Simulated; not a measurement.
Theory: DFT PBE, scalar-relativistic, plane waves, PAW. All cells share a 420 eV cutoff and Γ-centred k meshes spaced at most about 0.3 Å⁻¹ (2π included). No spin polarisation.

These are static total energies at zero pressure.

Two forms of HgO were relaxed alike.

A.

```xyz
8
Lattice="6.6824 0.0000 0.0000 0.0000 5.9292 0.0000 0.0000 0.0000 3.7766" Properties=species:S:1:pos:R:3 pbc="T T T"
Hg    4.1044    4.4469    2.8133
Hg    5.9193    1.4823    0.9250
Hg    2.5781    1.4823    0.9633
Hg    0.7632    4.4469    2.8516
O     5.7606    4.4469    0.2126
O     4.2630    1.4823    2.1009
O     0.9218    1.4823    3.5640
O     2.4194    4.4469    1.6757
```

B.

```xyz
6
Lattice="3.8083 0.0000 0.0000 -1.9041 3.2981 0.0000 0.0000 0.0000 9.0154" Properties=species:S:1:pos:R:3 pbc="T T T"
Hg    0.3952    0.6845    4.5077
Hg   -1.5089    2.6135    1.5026
Hg    3.0178    0.0000    7.5129
O     1.1148    1.9309    0.0000
O    -0.7894    1.3672    6.0103
O     1.5787    0.0000    3.0051
```

Problem. Which form is favoured at zero pressure, and by what margin per atom?

Solution. They are level within the accuracy (under 1 meV/atom apart). A has space group Pnma (No. 62), 18.7 Å³/atom and a gap of 1.42 eV on its mesh; B has space group P3_121 (No. 152), 18.9 Å³/atom and a gap of 1.62 eV. Counting O atoms around Hg (those within 1.25 times the shortest such distance or 1.15 times the sum of covalent radii), A and B both have Hg 2. Origin: A, reached from a Materials Project cell; B, reached from a Materials Project cell, among other starts.

No dispersion correction is applied, so the spacing and binding between layers, chains or molecules are poorly described (Pnma, P3_121), and this can change margins and order among such cells. These runs have no spin–orbit coupling, which can matter for Hg. Kohn–Sham gaps at this level usually fall short of measured ones. The missing spin–orbit coupling can work the other way here.
